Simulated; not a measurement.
# Bi: the effect of functional

Bi:

```xyz
2
Lattice="3.4174 -3.0686 0.0000 3.4174 3.0686 0.0000 -1.2345 0.0000 3.0500" Properties=species:S:1:pos:R:3 pbc="T T T"
Bi    4.0885    0.0000    2.6150
Bi    1.5117    0.0000    0.4350
```

This isn't the form of Bi at room conditions, which is rhombohedral.

The cell isn't the ideal one: volume scaled by 0.94.

Alike in all runs:

```yaml
Program: an electronic-structure code
Task: single point
Potentials_or_basis: all-electron LAPW, scalar-relativistic
Cutoff: 200 eV (chosen from the basis error)
Basis_error_allowed: 0.001 eV/atom
k_mesh: 6 × 6 × 9
Occupations: fermi-dirac, width 0.05 eV
Spin: no spin polarisation
```

```csv
functional,pressure (GPa)
LDA,?
PBEsol,0.7
r2SCAN,2.7
```

Task: What does the run with functional LDA give?

Result: Pressure -0.6 GPa.

Timing: 3 timed runs behind this (inputs of 2 atoms) took 38 to 60 s of wall time each, on one thread of Arm Neoverse N1 or Arm Neoverse V1. The hosts were shared, so the times are rough. The program was a development build.
